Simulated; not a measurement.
Level of theory: DFT PBE, scalar-relativistic, plane waves, PAW. Settings: cutoff 420 eV, Γ-centred meshes spaced at most about 0.3 Å⁻¹, and about 0.25 Å⁻¹ or finer for metals (2π included), Gaussian smearing. No spin polarisation.

These are static total energies at zero pressure.

Question: Order these relaxed structures of Lu2Te3 by energy, lowest first, with the energy over the lowest of them.
A.

```
Lu Te
1.0
    -2.83947    2.83947    7.60085
     2.83947   -2.83947    7.60085
     2.83947    2.83947   -7.60085
Lu Te
2 3
Cartesian
  0.0000 0.0000 2.7613
  0.0000 0.0000 12.4404
  0.0000 2.8395 3.8004
  2.8395 0.0000 3.8004
  0.0000 0.0000 0.0000
```

B.

```
Lu Te
1.0
     0.00000    6.07262   12.85519
     4.30572    0.00000   12.85519
     4.30572    6.07262    0.00000
Lu Te
8 12
Direct
  0.33243 0.33243 0.16757
  0.16757 0.16757 0.33243
  0.91757 0.91757 0.08243
  0.08243 0.08243 0.91757
  0.99962 0.99962 0.50038
  0.50038 0.50038 0.99962
  0.25038 0.25038 0.74962
  0.74962 0.74962 0.25038
  0.99829 0.50171 0.50171
  0.50171 0.99829 0.99829
  0.25171 0.74829 0.74829
  0.74829 0.25171 0.25171
  0.66600 0.16842 0.83507
  0.83507 0.33052 0.66600
  0.33052 0.83507 0.16842
  0.16842 0.66600 0.33052
  0.58400 0.08158 0.41493
  0.41493 0.91948 0.58400
  0.91948 0.41493 0.08158
  0.08158 0.58400 0.91948
```

C.

```
Lu Te
1.0
     4.64759    0.00000    0.00000
     0.00000    4.64759    0.00000
     0.00000    0.00000    7.16840
Lu Te
2 3
Direct
  0.00000 0.00000 0.73100
  0.00000 0.00000 0.26900
  0.50000 0.50000 0.50000
  0.50000 0.00000 0.00000
  0.00000 0.50000 0.00000
```

Answer: B (0 meV/atom), A (268 meV/atom), C (725 meV/atom). Forms: B Fddd; A I4/mmm; C P4/mmm. Counting Te atoms around Lu (those within 1.25 times the shortest such distance or 1.15 times the sum of covalent radii; a plus sign parts nearer from farther groups): B has Lu 6; A has Lu 1+4; C has Lu 4+4. Origin: A and C, invented; B, reached from a Materials Project cell.

These runs have no spin–orbit coupling, which can matter for Te. Cells relaxed within their symmetry can be saddle points. Some types were kept out of the candidates beforehand, so the set may lack a known form.
